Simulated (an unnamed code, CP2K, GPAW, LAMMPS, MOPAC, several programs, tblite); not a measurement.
SiO₂ (P3_121) from semi-empirical methods to plane-wave DFT

A 9-atom cell of SiO₂ started from a crystallographic database, relaxed with r2SCAN in the unnamed code, was computed with several methods. The symmetry is P3_121 (No. 152, trigonal); a = 4.920 Å, c = 5.415 Å in the conventional setting, 12.61 Å³ an atom. Around Si lie 4 O at 1.61–1.62 Å; around O lie 2 Si at 1.61–1.62 Å. Spin-unpolarised throughout; all numbers are computed.

```
Si O
1.0
     4.91970    0.00000    0.00000
    -2.45985    4.26059    0.00000
     0.00000    0.00000    5.41538
Si O
3 6
Direct
  0.53110 0.00000 0.33333
  0.00000 0.53110 0.66667
  0.46890 0.46890 0.00000
  0.14398 0.41313 0.88221
  0.58687 0.73085 0.21555
  0.26915 0.85602 0.54888
  0.41313 0.14398 0.11779
  0.73085 0.58687 0.78445
  0.85602 0.26915 0.45112
```

Gaps and times are for a single point on this cell; volume and bulk modulus come from each method's own relaxation or energy curve at fixed shape, which is too stiff where a cell has free coordinates or axes. Times are rough, from shared hosts (Arm Neoverse V2), and each method has its own mesh and cell size. A double dagger marks a value from a curve with shape and coordinates held. PM6 (MOPAC), PM7 (MOPAC), GFN1-xTB (tblite), GFN2-xTB (tblite) treat a cluster of cells at its zone centre, which samples few k points: where these miss a band edge, the gap comes out too large for that reason alone. Gaps from k meshes are read at a limited set of points (mesh, symmetry points, PBE's band edges), so each method's own least gap may be somewhat smaller. Force fields have no electrons; where one was fitted to this phase, its volume and modulus reflect the fit. xTB and the PM methods were fitted mostly to molecules, and can miss a solid's gap by electronvolts. Minimal bases can be far off for gaps. PBE/DZVP lies far from plane-wave PBE here, an effect of basis or sampling. GLLB-SC's gap includes the derivative discontinuity. d marks a direct gap, i an indirect one (no mark: not told apart), a dash a value that wasn't computed or didn't pass its checks.

| method | kind | gap (eV) | own volume (Å³/atom) | bulk modulus (GPa) | atoms computed | processor time |
| --- | --- | --- | --- | --- | --- | --- |
| SiO.1997.vashishta (LAMMPS) | force field | – | 12.58 | 60‡ | 9 | – |
| SiO.tersoff (LAMMPS) | force field | – | 13.74 | 158‡ | 9 | – |
| GFN1-xTB (tblite) | tight binding | 9.07 | 13.37‡ | 174‡ | 72 | – |
| light PBE (260 eV, its own mesh) | light plane-wave | 5.81 i | – | – | 9 | 2.5 s |
| GFN2-xTB (tblite) | tight binding | 7.22 | 12.73‡ | 176‡ | 72 | – |
| PM7 (MOPAC) | semi-empirical | 10.38 | 12.01‡ | 241‡ | 72 | – |
| PM6 (MOPAC) | semi-empirical | 9.78 | – | – | 72 | – |
| PBE/SZV (CP2K) | small basis | 6.47 i | – | – | 9 | – |
| PBE | semilocal | 5.95 i | 13.35 | 178‡ | 9 | 17 s |
| PBE/DZVP (CP2K) | small basis | 7.13 i | 12.99‡ | 178‡ | 9 | – |
| r2SCAN | semilocal | 6.60 i | 12.61 | 201‡ | 9 | 37 s |
| GLLB-SC (GPAW) | model potential | 9.73 | – | – | 9 | – |

Against r2SCAN (6.60 eV) the nearest gap at the points sampled is that of PBE/SZV (CP2K) (-0.13 eV) and the farthest that of PM7 (MOPAC) (+3.78 eV). r2SCAN is only a yardstick of convenience: semilocal gaps usually lie below measured ones, which GLLB-SC and hybrids aim to mend.

Volumes against r2SCAN's: SiO.1997.vashishta (LAMMPS) -0.2 %, SiO.tersoff (LAMMPS) +8.9 %, PBE +5.8 %.

Runs without a result: non-self-consistent DFTB (CP2K) (single point).
